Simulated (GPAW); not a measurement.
# Ge (Cmcm) in GPAW: relaxation of cell and atoms with PBEsol

Aim: the relaxation of cell and atoms of Ge with PBEsol.

Program: GPAW 26.7.0. These are calculated values, not measurements. Logs are shortened: lines on timing, memory, paths and dates and some standing lists are left out, and cuts for length are marked. The log counts tension as positive stress, the text compression.

## Step 1: Starting point

The structure is orthorhombic, space group Cmcm (No. 63). Conventional cell: a = 2.976 Å, b = 5.189 Å, c = 4.728 Å, α = 90.00°, β = 90.00°, γ = 90.00°. Ge (site symmetry m2m) is surrounded by 12 Ge at 2.92 to 2.99 Å.

This isn't the form of Ge at room conditions, which is diamond.

## Step 2: Relaxation of cell and atoms, PBEsol, target pressure 30 GPa, at which the enthalpy is minimised

run.py

```python
from ase import Atoms
from ase.filters import FrechetCellFilter
from ase.io import write
from ase.optimize import BFGS
from ase.units import GPa
from gpaw import GPAW, PW, setup_paths

setup_paths.insert(0, '.')

atoms = Atoms(['Ge', 'Ge'],
              cell=[[1.488052925, -2.59468961, 0.0],
                    [1.488052925, 2.59468961, 0.0],
                    [0.0, 0.0, 4.72759579]],
              scaled_positions=[[0.33344663, 0.66655337, 0.25],
                                [0.66655337, 0.33344663, 0.75]],
              pbc=True)

calc = GPAW(mode=PW(600),
            xc='PBEsol',
            kpts={'size': (9, 9, 5), 'gamma': True},
            occupations={'name': 'fermi-dirac', 'width': 0.05},
            nbands=11,
            convergence={'density': 1e-05, 'forces': 0.0001},
            maxiter=150,
            txt='gpaw.txt')
atoms.calc = calc
opt = BFGS(FrechetCellFilter(atoms, scalar_pressure=30 * GPa), trajectory='relax.traj', logfile='-')
done = opt.run(fmax=0.02, steps=60)
calc.write('gs.gpw')
write('result.traj', atoms)
print('Converged:', done)
print('Cell:', atoms.cell.cellpar().round(4))
print('Volume:', round(atoms.get_volume(), 4))
print(atoms.get_scaled_positions().round(5))
```

Potentials or basis: PAW data sets generated in the run's folder for this functional, pw.

Command:

```bash
gpaw-setup -f PBEsol Ge
OMP_NUM_THREADS=1 python run.py
```

gpaw.txt:

```text
__  _  _
 | _ |_)|_||  |
 |__||  | ||/\| - 26.7.0

Input parameters:
  mode=PW(ecut=600.0),
  convergence={'density': 1e-05, 'forces': 0.0001},
  kpts=MonkhorstPack(size=(9, 9, 5), gamma=True),
  maxiter=150,
  nbands=11,
  occupations=Occupations(name='fermi-dirac', width=0.05),
  xc=XC(name='PBEsol')

Diagonalizing LCAO Hamiltonian
Converting LCAO to pw mode

       Ge

         Ge

Atoms  # Å, Bohr magnetons
|   | symbol |        x |         y |        z |    initial magnetic moments |
|---|--------|----------|-----------|----------|-----------------------------|
| 0 |     Ge | 1.488053 |  0.864309 | 1.181899 | ( 0.0000,  0.0000,  0.0000) |
| 1 |     Ge | 1.488053 | -0.864309 | 3.545697 | ( 0.0000,  0.0000,  0.0000) |

Unit cell  # Å
| periodic |        x |         y |        z |  lengths |     angles |
|----------|----------|-----------|----------|----------|------------|
|      yes | 1.488053 | -2.594690 | 0.000000 | 2.991106 |  90.000000 |
|      yes | 1.488053 |  2.594690 | 0.000000 | 2.991106 |  90.000000 |
|      yes | 0.000000 |  0.000000 | 4.727596 | 4.727596 | 120.331510 |

Number of symmetries: 4
Symmetry operations  # r_c * U_cc + t_c -> r_c
|   | kind |            matrix            |
|---|------|------------------------------|
| 0 |  E   |  1, 0, 0,  0, 1, 0,  0, 0, 1 |
| 1 |  C2  |  0, 1, 0,  1, 0, 0,  0, 0,-1 |
| 2 |  σ   |  0,-1, 0, -1, 0, 0,  0, 0, 1 |
| 3 |  i   | -1, 0, 0,  0,-1, 0,  0, 0,-1 |
[... 155 lines left out ...]
No gap
No difference between direct/indirect transitions

Stress tensor  # eV/Ang^3
|        x |         y |         z |
|----------|-----------|-----------|
| 0.005404 |  0.000000 |  0.000000 |
| 0.000000 |  0.009463 | -0.000000 |
| 0.000000 | -0.000000 | -0.003839 |

Forces  # eV/Ang
|       x |        y |        z |
|---------|----------|----------|
| 0.00000 | -0.00278 |  0.00000 |  # Ge   0
| 0.00000 |  0.00278 | -0.00000 |  # Ge   1
[... 7 lines left out ...]
Atoms  # Å, Bohr magnetons
|   | symbol |        x |         y |        z |    initial magnetic moments |
|---|--------|----------|-----------|----------|-----------------------------|
| 0 |     Ge | 1.451142 |  0.842385 | 1.153972 | ( 0.0000,  0.0000,  0.0000) |
| 1 |     Ge | 1.451142 | -0.842385 | 3.461915 | ( 0.0000,  0.0000,  0.0000) |

Unit cell  # Å
| periodic |        x |         y |         z |  lengths |     angles |
|----------|----------|-----------|-----------|----------|------------|
|      yes | 1.451142 | -2.528989 | -0.000000 | 2.915750 |  90.000000 |
|      yes | 1.451142 |  2.528989 |  0.000000 | 2.915750 |  90.000000 |
|      yes | 0.000000 |  0.000000 |  4.615887 | 4.615887 | 120.305335 |

Number of symmetries: 4
Symmetry operations  # r_c * U_cc + t_c -> r_c
|   | kind |            matrix            |
|---|------|------------------------------|
| 0 |  E   |  1, 0, 0,  0, 1, 0,  0, 0, 1 |
| 1 |  C2  |  0, 1, 0,  1, 0, 0,  0, 0,-1 |
| 2 |  σ   |  0,-1, 0, -1, 0, 0,  0, 0, 1 |
| 3 |  i   | -1, 0, 0,  0,-1, 0,  0, 0,-1 |
[... 306 lines left out ...]
SCF iterations
|iter     | |      energy | eigst |  dens |force |
|---------|-|-------------|-------|-------|------|
|iter:   1| |   -9.462743 | -0.31 |       |      |
|iter:   2| |   -9.366520 | -2.83 | -0.83 |      |
|iter:   3| |   -8.596203 | -2.11 | -0.85 |      |
|iter:   4| |   -8.541547 | -2.80 | -1.46 |      |
|iter:   5| |   -8.541375 | -4.19 | -2.28 |      |
|iter:   6| |   -8.541381c| -5.45 | -3.01 |      |
|iter:   7| |   -8.541382c| -7.40c| -3.83 |      |
|iter:   8| |   -8.541382c| -8.15c| -4.86 |      |
|iter:   9| |   -8.541382c| -9.21c| -5.40c|      |
|iter:  10| |   -8.541382c|-10.08c| -6.48c|-4.47c|

Converged in 10 steps
Energy contributions relative to reference atoms: (reference = -114111.519876)

Energy contributions:
  Kinetic:          53.327143
  Coulomb:         -43.861672
  Zero:             -0.020599
  External:          0.000000
  Xc:              -17.982951
  Entropy:          -0.006604
  Spinorbit:         0.000000
  ----------------------------
  Free energy:      -8.544684
  Extrapolated:     -8.541382
[... 1004 lines left out ...]
Stress tensor  # eV/Ang^3
|         x |         y |         z |
|-----------|-----------|-----------|
| -0.186971 |  0.000000 | -0.000000 |
|  0.000000 | -0.192290 |  0.000000 |
| -0.000000 |  0.000000 | -0.189912 |

Forces  # eV/Ang
|        x |        y |        z |
|----------|----------|----------|
| -0.00000 |  0.00493 | -0.00001 |  # Ge   0
|  0.00000 | -0.00493 |  0.00001 |  # Ge   1

Interpolating wave functions to new cell

       Ge
[... 329 lines left out ...]
SCF iterations
|iter     | |      energy | eigst |  dens |force |
|---------|-|-------------|-------|-------|------|
|iter:   1| |   -8.767277 | -4.87 |       |      |
|iter:   2| |   -8.767275 | -7.84c| -3.10 |      |
|iter:   3| |   -8.767265c| -6.78 | -3.12 |      |
|iter:   4| |   -8.767265c| -7.51c| -3.79 |      |
|iter:   5| |   -8.767265c| -8.17c| -4.63 |      |
|iter:   6| |   -8.767265c| -8.75c| -5.51c|      |
|iter:   7| |   -8.767265c| -9.43c| -6.04c|-4.74c|
[... 186 lines left out ...]
SCF iterations
|iter     | |      energy | eigst |  dens |force |
|---------|-|-------------|-------|-------|------|
|iter:   1| |   -8.767409 | -5.15 |       |      |
|iter:   2| |   -8.767408 | -8.25c| -3.25 |      |
|iter:   3| |   -8.767404c| -7.11 | -3.28 |      |
|iter:   4| |   -8.767404c| -8.26c| -3.97 |      |
|iter:   5| |   -8.767404c| -9.26c| -4.92 |      |
|iter:   6| |   -8.767404c|-10.17c| -5.69c|      |
|iter:   7| |   -8.767404c|-11.02c| -6.37c|-4.56c|

Converged in 7 steps
Energy contributions relative to reference atoms: (reference = -114111.519876)

Energy contributions:
  Kinetic:          46.348422
  Coulomb:         -38.216352
  Zero:             -0.019008
  External:          0.000000
  Xc:              -16.878013
  Entropy:          -0.004905
  Spinorbit:         0.000000
  ----------------------------
  Free energy:      -8.769856
  Extrapolated:     -8.767404
[... 29 lines left out ...]
Forces  # eV/Ang
|       x |        y |        z |
|---------|----------|----------|
| 0.00000 |  0.00115 | -0.00000 |  # Ge   0
| 0.00000 | -0.00115 |  0.00000 |  # Ge   1

# Writing to gs.gpw (mode='')
```

stdout:

```text
Step          Energy          fmax
BFGS:    0       -2.494474        3.590596
BFGS:    1       -2.944460        2.613507
BFGS:    2       -3.336300        0.956864
BFGS:    3       -3.364457        0.206955
BFGS:    4       -3.365315        0.112483
BFGS:    5       -3.365849        0.136195
BFGS:    6       -3.366837        0.117217
BFGS:    7       -3.367132        0.072615
BFGS:    8       -3.367264        0.027025
BFGS:    9       -3.367296        0.022531
BFGS:   10       -3.367311        0.012743
Converged: True
Cell: [  2.7422   2.7422   4.43    90.      90.     119.9894]
Volume: 28.8528
[[0.33355 0.66645 0.25   ]
 [0.66645 0.33355 0.75   ]]
```

Run time: 67 s. Hardware: 1 thread of AMD EPYC 9R45 (Zen 5), shared host; peak memory 0.25 GiB.

What came out:

* Free energy: -8.7699 eV
* Relaxed volume: 14.43 Å³/atom
* Relaxed cell: a = 2.742 Å, b = 2.742 Å, c = 4.430 Å, α = 90.00°, β = 90.00°, γ = 119.99°
* Space group after relaxing (to 0.05 Å): P6_3/mmc (No. 194)
* Energy change on relaxing (the enthalpy is what falls): +279.0 meV/atom
* Ionic steps: 11
* Pressure after relaxing: 29.9 GPa
* Band gap on the k mesh: none (metal or under the smearing width)

The path:
| step | energy change (eV) | largest force (eV/Å) | pressure (GPa) | volume (Å³) |
| --- | --- | --- | --- | --- |
| 1 | 0.0000 | 0.0028 | -0.59 | 36.51 |
| 2 | 0.0408 | 0.0039 | 6.09 | 33.88 |
| 3 | 0.7840 | 0.0067 | 38.38 | 27.82 |
| 4 | 0.5222 | 0.0052 | 28.92 | 29.06 |
| 5 | 0.5494 | 0.0040 | 29.92 | 28.91 |
| 6 | 0.5613 | 0.0021 | 30.31 | 28.85 |
| 7 | 0.5744 | 0.0030 | 30.62 | 28.77 |
| 8 | 0.5706 | 0.0049 | 30.40 | 28.79 |
| 9 | 0.5613 | 0.0034 | 30.06 | 28.84 |
| 10 | 0.5581 | 0.0022 | 29.94 | 28.85 |
| 11 | 0.5580 | 0.0012 | 29.93 | 28.85 |

Final structure:
```cif
data_structure
_symmetry_space_group_name_H-M 'P 1'
_symmetry_Int_Tables_number 1
_cell_length_a 2.7422
_cell_length_b 2.7422
_cell_length_c 4.4300
_cell_angle_alpha 90.000
_cell_angle_beta 90.000
_cell_angle_gamma 119.989
_cell_volume 28.85
loop_
_atom_site_label
_atom_site_type_symbol
_atom_site_fract_x
_atom_site_fract_y
_atom_site_fract_z
_atom_site_occupancy
Ge1 Ge 0.33355 0.66645 0.25000 1
Ge2 Ge 0.66645 0.33355 0.75000 1
```

Levels at points of the mesh, in eV from the Fermi level:
| k point | band 1 | band 2 | band 3 | band 4 | band 5 | band 6 | band 7 |
| --- | --- | --- | --- | --- | --- | --- | --- |
| (0.00, 0.00, 0.00) | -15.80 | -8.46 | -7.38 | 8.60 | 8.60 | 10.91 | 10.93 |

Caveat: the real-space grid changes only in steps as the cell moves; the volume moved by over 15 % at a fixed basis, so the end points are rough.
